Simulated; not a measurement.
Computed with an electronic-structure code, DFT PBE, scalar-relativistic, plane waves, PAW.

Cutoff 420 eV; k points 12×12×4 on the computed 4-atom cell (Γ-centred); Gaussian smearing, width 0.10 eV; no spin polarisation.

```yaml
crystal:
  lattice:
    - [4.07018, 0.00000, 0.00000]
    - [-2.03509, 3.52488, 0.00000]
    - [0.00000, 0.00000, 11.10990]
  atoms:
    - { symbol: Sr, position: [0.66667, 0.33333, 0.16137] }
    - { symbol: Sr, position: [0.36912, 0.69119, 0.83174] }
    - { symbol: Mg, position: [0.33333, 0.66667, 0.40850] }
    - { symbol: Mg, position: [0.66667, 0.33333, 0.59150] }
```

(1) Is this geometry at equilibrium? Which atom feels the largest force?

(2) Give all forces and the stress.

Answers

(1) It isn't. Atom 2 (Sr) feels (-0.05, -0.05, 0.18) eV/Å, 0.197 eV/Å in size.

(2)
| atom | Fx | Fy | Fz |
| --- | --- | --- | --- |
| Sr1 | 0.010 | 0.010 | -0.085 |
| Sr2 | -0.052 | -0.054 | 0.182 |
| Mg3 | 0.000 | 0.000 | -0.056 |
| Mg4 | 0.042 | 0.044 | -0.042 |
Stress (GPa, compression positive):
```
-0.05 -0.11 -0.06
-0.11  0.15 -0.07
-0.06 -0.07  0.50
```

Time and hardware: the PBE single point behind this (4 atoms in its input) took 2.7 min of wall time on one thread (processor not recorded). Launch command: `dft run input.yaml --threads 1 --pin off --max-ram 1331MiB --backend cpu --events-out ev --progress --plain --runs-dir out`. The program was a development build.
